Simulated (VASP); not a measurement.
Wanted: the native input for a VASP 6.6.1 run.

```
Task                   : single point
Functional             : PBE
Potentials or basis    : VASP PAW PBE potentials, release 64 (Pb_d_GW, Ti_sv_GW, O_GW)
Cutoff                 : 550 eV
k mesh                 : 7 × 7 × 6
Occupations            : gaussian, width 0.02 eV
Spin                   : no spin polarisation
Further INCAR settings : ALGO = Normal; EDIFF = 1e-07
```

The structure of TiPbO3 lies in POSCAR:

```
TiPbO3
1.0
    3.8795519000      0.0000000000      0.0000000000
    0.0000000000      3.8795519000      0.0000000000
    0.0000000000      0.0000000000      4.2858876200
Pb Ti O
1 1 3
Direct
    0.0000000000      0.0000000000      0.1235879500
    0.5000000000      0.5000000000      0.5825144400
    0.5000000000      0.5000000000      0.9957823200
    0.5000000000      0.0000000000      0.4941576500
    0.0000000000      0.5000000000      0.4941576500
```

The cell is a database's computed one.

The input as run:

INCAR

```
  PREC = Accurate
  ENCUT = 550
  EDIFF = 1E-7
  ISMEAR = 0
  SIGMA = 0.02
  LREAL = False
  LASPH = True
  NELM = 100
  ALGO = Normal
  ISIF = 2
  LWAVE = False
  LCHARG = False
  GGA = PE
```

KPOINTS

```
regular mesh
0
Gamma
  7 7 6
```

Potentials or basis: VASP PAW PBE potentials, release 64 (Pb_d_GW, Ti_sv_GW, O_GW).

The run is started by

```bash
$ cat potpaw_PBE.64/Pb_d_GW/POTCAR potpaw_PBE.64/Ti_sv_GW/POTCAR potpaw_PBE.64/O_GW/POTCAR > POTCAR
$ mpirun -np 1 vasp_std > vasp.out
```

Results of the run:

```yaml
Pressure: 2.9 GPa
Largest_force: 0.150 eV/Å
Band_gap_on_the_k_mesh: 1.92 eV, indirect (least direct gap 2.41 eV)
```

Caveat: spin-orbit coupling is left out, which as a rule narrows the gap of such compounds by several tenths of an eV; an odd mesh through Γ misses points on the zone boundary, where band edges often lie.

It took 2.2 min on 1 thread of Intel(R) Xeon(R) Platinum 8259CL CPU @ 2.50GHz (Skylake/Cascade Lake), with other jobs on the host, peak memory 0.26 GiB.
